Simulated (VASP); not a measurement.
**HfTe2: single point with PBE**

HfTe2:

```
CELL_PARAMETERS angstrom
3.99240 0.00000 0.00000
-1.99620 3.45752 0.00000
0.00000 0.00000 7.03236
ATOMIC_POSITIONS crystal
Hf 0.00000 0.00000 0.00000
Te 0.66667 0.33333 0.75270
Te 0.33333 0.66667 0.24730
```

The cell is a database's computed one.

```json
{
  "Program": "VASP 6.6.1",
  "Task": "single point",
  "Functional": "PBE",
  "Potentials or basis": "VASP PAW PBE potentials, release 64 (Hf_sv_GW, Te_GW)",
  "Cutoff": "500 eV",
  "k mesh": "4 × 4 × 2",
  "Occupations": "gaussian, width 0.02 eV",
  "Spin": "no spin polarisation",
  "Further INCAR settings": "ALGO = Normal; EDIFF = 1e-07"
}
```

The pressure is 0.2 GPa and the largest force is 0.298 eV/Å. The band gap on the k mesh is none (metal or under the smearing width).

Forces on the atoms (eV/Å):
```
Hf   0.000  0.000  0.000
Te   0.000  0.000 -0.298
Te   0.000  0.000  0.298
```

Stress tensor (GPa, compression positive):
```
-0.59  0.00  0.00
 0.00 -0.59  0.00
 0.00  0.00  1.86
```

Levels at points of the mesh, in eV from the Fermi level:
```tsv
k point	band 10	band 11	band 12	band 13	band 14	band 15
(0.00, 0.00, 0.00)	-0.35	0.15	0.15	0.75	0.78	0.78
(0.50, 0.00, 0.00)	-2.45	-2.34	-1.42	0.01	2.25	2.25
(0.00, 0.00, 0.50)	-2.29	0.03	0.03	0.76	0.76	1.22
(0.50, 0.00, 0.50)	-2.47	-1.47	-1.19	-0.18	2.24	2.26
```

Run time: 10 s on 1 thread of Intel(R) Xeon(R) 6975P-C (Granite Rapids), on a shared host, peak memory 0.21 GiB.

Caveat: the k mesh is coarse (spacing up to 0.45 Å⁻¹), so the values aren't converged; this functional lacks dispersion, which binds the layers, so the pressure and a relaxed spacing across them are unreliable. Spin-orbit coupling is left out, which matters for the levels of Hf, Te.
